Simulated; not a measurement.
# ZrO2 (I4/mmm): a series of runs

The runs below take ZrO2 through single point, with PBE.

Everything below comes from runs of the program. Logs are shortened: lines on timing, memory, paths and dates and some standing lists are left out, and cuts for length are marked.

## Step 1: The structure

The structure is tetragonal, space group I4/mmm (No. 139). Conventional cell: a = 3.455 Å, b = 3.455 Å, c = 5.090 Å, α = 90.00°, β = 90.00°, γ = 90.00°. Zr (site symmetry 4/mmm) has 8 O at 2.15 Å as nearest neighbours. O (site symmetry -4m2) is surrounded by 4 Zr at 2.15 Å and 4 O at 2.44 Å.

Measurements of this composition are mostly on another form, of space group No. 14.

## Step 2: Single point, PBE, 10.13 Å³/atom

The input, input.yaml:

```yaml
crystal:
  lattice:
    - [0.0, 2.4432697976, 2.5450727058]
    - [2.4432697976, 0.0, 2.5450727058]
    - [2.4432697976, 2.4432697976, 0.0]
  atoms:
    - { symbol: Zr, position: [0.0, 0.0, 0.0] }
    - { symbol: O, position: [0.75, 0.75, 0.75] }
    - { symbol: O, position: [0.25, 0.25, 0.25] }
hamiltonian:
  xc: pbe
  pseudopotentials: { kind: paw }
kpoints:
  mp_grid: { grid: [8, 8, 8] }
scf:
  occupations: { method: fermi_dirac, width: 0.05 }
output:
  forces: true
  stress: true
  eigenvalues: true
```

Potentials or basis: built-in PAW.

Launch:

```
$ dft run input.yaml --threads 2 --pin off --max-ram 5632MiB --backend cpu --events-out ev --progress --plain --runs-dir out
```

What it wrote:

```text
Warning: RAYON_NUM_THREADS=2 ignored (pool sized by the plan → 2); use --threads N
Engine: dft, aarch64-unknown-linux-gnu
Pseudopotentials: kind: paw
Pseudopotential: Zr, paw, valence charge 12, recommended cutoff 420 eV (normal), Zr.paw
Pseudopotential: O, paw, valence charge 6, recommended cutoff 420 eV (normal), O.paw
Functional definition: PBE
  parameter kappa = 0.804
  parameter beta = 0.06672455060314922
  exchange = pbe_x(kappa = kappa, mu = beta*pi^2/3)
  correlation = pbe_c(beta = beta)
Crystal: 3 atoms, lattice volume = 30.386 Å³
Basis set: ecut = 420 eV, 577 PW (Γ), exchange–correlation on 48×48×48 points (8 copies of the dense FFT grid, shifted against one another)
Bands: 16, of which v1, the nominal top of the filled ones, is band 12 counted from 1 (11 counted from 0)
Symmetry: 16 space group operations
Space group: I4/mmm (ITA 139), of the structure as read, at distance tolerance 3.1e-5 Å
k-points: 59 of 512
Non-local potential: Zr, projectors of the file, l = 0: 3, l = 1: 2, l = 2: 2, l = 3: 2
Non-local potential: O, projectors of the file, l = 0: 2, l = 1: 2, l = 2: 1
PAW form: soft (Blöchl's): semilocal exchange-correlation on the pseudo side does not see the compensation charge
PAW one-centre angular grid: Zr, 590 points (default); XC on 64 Gauss nodes
PAW one-centre angular grid: O, 110 points (default); XC on 64 Gauss nodes
Initial density: superposition of atomic densities (neutral atoms: chi_scale 0, normalization atom), corrected by the library's trained network
Initial wavefunctions: pseudopotential atomic-orbital guess
Functional: x = pbe(κ = 0.804, μ = 0.2195149727645171), c = pbe(β = 0.06672455060314922)
SCF iter   1: F=—  HF=-5323.521034 eV  |F-HF|=—  |Δ(HF+E_count)|=         —  Δρ=2.49e-3  dr2=1.03e-3  ethr=1.77e-3  ⟨swp⟩=5.9  Hψ=4606  notcnv=0
preconditioner: auto → none  [insulator: Δε(μ)=3.168 eV  Ē_g=17.857 eV  σ=0.050 eV  W_gap=1.00  n_scr=14 (ndim 8)  ℏωp=31.6 eV  f_vac=0.016  D(μ)=0.00/eV (n_scr^D=0)  ε∞_Penn≈4.1]
SCF iter   2: F=—  HF=-5323.520832 eV  |F-HF|=—  |Δ(HF+E_count)|=   2.02e-4  Δρ=1.49e-3  dr2=3.99e-4  ethr=4.29e-6  ⟨swp⟩=2.0  Hψ=2121  notcnv=0
SCF iter   3: F=—  HF=-5323.520821 eV  |F-HF|=—  |Δ(HF+E_count)|=   1.09e-5  Δρ=7.07e-4  dr2=3.19e-5  ethr=1.66e-6  ⟨swp⟩=2.0  Hψ=1326  notcnv=0
SCF iter   4: F=—  HF=-5323.520878 eV  |F-HF|=—  |Δ(HF+E_count)|=   5.71e-5  Δρ=1.68e-4  dr2=1.73e-6  ethr=1.33e-7  ⟨swp⟩=2.0  Hψ=1571  notcnv=0
iter 5 did not close the SCF: its close was put off for the readings that it lacked (scf_convergence_deferred on its scf_iter line)
SCF iter   5: F=-5323.520885 eV  HF=-5323.520885 eV  |F-HF|=1.12e-7  |Δ(HF+E_count)|=   6.41e-6  Δρ=2.30e-5  dr2=4.08e-8  ethr=7.21e-9  ⟨swp⟩=2.0  Hψ=1651  notcnv=0
SCF iter   6: F=-5323.520885 eV  HF=-5323.520885 eV  |F-HF|=7.48e-10  |Δ(HF+E_count)|=   1.27e-7  Δρ=2.56e-6  dr2=7.25e-10  ethr=1.70e-10  ⟨swp⟩=2.9  Hψ=3658  notcnv=0
SCF 1 converged in 6 iterations: F = -5323.520885 eV  dr2 = 7.25e-10
SCF converged after 6 iterations
Free energy (F): -5323.520885 eV
Harris-Foulkes:  -5323.520885 eV  (|F-HF|=7.48e-10)
Internal energy: -5323.520885 eV  (E = F + TS)
E sigma→0 (E₀):  -5323.520885 eV
Fermi energy:    15.305010 eV
--- Per-component energies (eV) ---
  E_band       = -28.133881
  E_kinetic    = 696.080358
  E_local      = -1076.701514  (includes V_loc(G=0)·N_el)
  E_nonlocal   = 171.501471
  E_hartree    = 358.825695
  E_xc         = -314.156277
  E_vxc        = -385.832298  (∫ρ·V_xc dr)
  E_paw        = -3269.641425  (= ΣΔE_a)
  E_vpaw       = -150.837619  (= ΣTr[D̂ρ^β])
  E_aug_tail   = 0.005053  (compensation charges beyond the density's cutoff)
  E_ewald      = -1889.434245
  E_smearing   = -0.000000  (= −TS)
  E_closure    = 0.000000  (closes the sum)
  Σ components = -5323.520885   (vs F -5323.520885, Δ=0.00e0)
--- Forces (eV/Å), atoms counted from 1 ---
  atom   1  Zr    -0.00000000    -0.00000000     0.00000000
  atom   2  O     -0.00000000     0.00000000     0.00000000
  atom   3  O     -0.00000000     0.00000000     0.00000000
  max |Σ_I F_I| component: 6.94e-18 eV/Å
--- Stress (GPa, compression-positive) ---
       34.684275       0.000000       0.000000
        0.000000      34.684275      -0.000000
        0.000000       0.000000      14.892429
  P = ⅓ Tr σ = 28.0870 GPa (280.870 kbar)
--- Band table (eV; the first three rows and the last of 59) ---
  k-point 0: bands = ["-34.1730", "-12.0017", "-12.0017", "-11.9954", "-5.0605", "-2.1780", "7.8066", "7.8066", "7.8573", "12.6226", "13.1671", "13.1671", "16.8468", "17.3239", "20.7762", "23.8724"]
  k-point 1: bands = ["-34.1624", "-12.1668", "-12.0142", "-12.0141", "-4.7833", "-2.3679", "7.9811", "7.9972", "8.3118", "12.3253", "12.7980", "12.8402", "17.2186", "17.6251", "21.2234", "23.2948"]
  k-point 2: bands = ["-34.1368", "-12.5313", "-12.0543", "-12.0442", "-4.2283", "-2.6653", "8.3714", "8.4159", "9.4336", "11.7689", "12.1395", "12.2663", "17.8068", "18.0040", "20.9527", "23.1216"]
  k-point 58: bands = ["-34.0830", "-13.0782", "-12.2256", "-12.2256", "-3.4537", "-2.5040", "7.1758", "10.2613", "10.2613", "12.0496", "12.0496", "13.2381", "17.5607", "18.7164", "19.6952", "21.3565"]
```

Run time: 0.75 s. Hardware: 2 threads of Arm Neoverse V2, shared host; peak memory 0.31 GiB.

What came out:

- Free energy: -5323.5209 eV
- Pressure: 28.1 GPa
- Band gap on the k mesh: 3.14 eV, indirect (least direct gap 3.68 eV)

Caveat: the pressure holds a Pulay correction of +0.8 GPa for the finite cutoff.

## Step 3: Single point, PBE, 10.56 Å³/atom

input.yaml, as its differences from that of step 2:

```diff
@@ -2,5 +2,5 @@
   lattice:
-    - [0.0, 2.4432697976, 2.5450727058]
-    - [2.4432697976, 0.0, 2.5450727058]
-    - [2.4432697976, 2.4432697976, 0.0]
+    - [0.0, 2.4941712517, 2.5450727058]
+    - [2.4941712517, 0.0, 2.5450727058]
+    - [2.4941712517, 2.4941712517, 0.0]
   atoms:
```

Potentials or basis: built-in PAW.

Launch:

```
$ dft run input.yaml --threads 2 --pin off --max-ram 5632MiB --backend cpu --events-out ev --progress --plain --runs-dir out
```

Wall time 0.77 s (2 threads of Arm Neoverse V2, shared host); peak memory 0.31 GiB.

The run converged. Its results:

```
Free energy            : -5323.7286 eV
Pressure               : 14.8 GPa
Band gap on the k mesh : 3.28 eV, indirect (least direct gap 3.81 eV)
```

Caveat: the pressure holds a Pulay correction of +0.7 GPa for the finite cutoff.
